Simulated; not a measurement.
**GaSb under changes of volume**

One of the cells (28.828 Å³/atom); the others are scaled copies at fixed shape and fractional positions:

```xyz
4
Lattice="4.3205 0.0000 0.0000 -2.1603 3.7417 0.0000 0.0000 0.0000 7.1330" Properties=species:S:1:pos:R:3 pbc="T T T"
Sb    0.0000    2.4945    2.6693
Sb    2.1603    1.2472    6.2358
Ga    0.0000    2.4945    0.0049
Ga    2.1603    1.2472    3.5714
```

Measurements of this composition are mostly on another form, of space group No. 216.

```yaml
Program: an electronic-structure code
Functional: PBE
Potentials_or_basis: built-in PAW
Cutoff: "420 eV (not typed: the program's choice for these potentials)"
k_mesh: 7 × 7 × 4
Occupations: fermi-dirac, width 0.05 eV
Spin: no spin polarisation
```

```csv
volume (Å³/atom),energy over the lowest point (meV/atom),pressure (GPa),largest force (eV/Å)
27.098,46.47,5.7,0.008
27.675,?,?,?
28.251,15.63,3.0,0.002
28.828,6.78,1.9,0.004
29.404,1.67,0.9,0.006
29.981,0.00,0.0,0.011
30.558,1.44,-0.8,0.015
```

**Question.** What does the run at 27.675 Å³/atom give?

**Answer.** Energy over the lowest point 28.64 meV/atom; pressure 4.3 GPa; largest force 0.002 eV/Å.

Worked out: A Birch-Murnaghan fit of order 3 (a polynomial in V^(-2/3)) to the other rows has its minimum at 29.99 Å³/atom with B0 = V·E''(V) = 45 GPa and B' = 4.3 at fixed shape and positions, which overstates the stiffness. It gives 28.71 meV/atom at 27.675 Å³/atom, against the run's 28.64, and -dE/dV = 4.3 GPa, against 4.3.

Energies are extrapolated to zero smearing.

Cost: 7 timed runs behind this (PBE single point; inputs of 4 atoms) took 4.3 to 7.2 s of wall time each (median 5.1 s), on 2 threads of Arm Neoverse V1. Launch command: `dft run input.yaml --threads 2 --pin off --max-ram 5120MiB --backend cpu --events-out ev --progress --plain --runs-dir out`. The hosts were shared with other jobs. The program was a development build.
